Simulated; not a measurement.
InTe, DFT, PBEsol, all-electron LAPW, scalar-relativistic, run on 1 thread of Intel(R) Xeon(R) 6975P-C (Granite Rapids) on a shared host.

The geometry is COD entry 1537681, unchecked; take it as a test cell. The listed cell was then made from it by scaling, straining or moving an atom.

Command: `dft run input.yaml --threads 1 --pin off --max-ram 3072MiB --backend cpu --events-out ev --progress --plain --runs-dir out`

```yaml
crystal:
  lattice:
    - [0.0, 2.92296488, 2.92296488]
    - [2.92296488, 0.0, 2.92296488]
    - [2.92296488, 2.92296488, 0.0]
  atoms:
    - { symbol: In, position: [0.0, 0.0, 0.0] }
    - { symbol: Te, position: [0.5, 0.5, 0.5] }
kpoints:
  mp_grid: { grid: [10, 10, 10] }
  band_path:
    path:
      - [0.0, 0.0, 0.0]
      - [0.5, 0.0, 0.5]
      - [0.625, 0.25, 0.625]
      - [0.375, 0.375, 0.75]
      - [0.0, 0.0, 0.0]
      - [0.5, 0.5, 0.5]
      - [0.5, 0.25, 0.75]
      - [0.5, 0.0, 0.5]
    npoints: 5
scf:
  occupations: { method: fermi_dirac, width: 0.03 }
hamiltonian:
  xc: pbesol
  pseudopotentials: { kind: all_electron, lapw: { basis_error: 0.0005 } }
output:
  forces: true
  stress: true
  eigenvalues: true
```

(1) How large is the problem that the program sets up?

(2) About how long does it take, and how much memory does it use?

## Answers

(1) 47 irreducible k-points, 411 plane waves at Γ, 27 bands.

(2) 8.9 s of wall time for 7 SCF iterations, with a peak of 0.4 GiB. Times on shared machines scatter by tens of per cent.
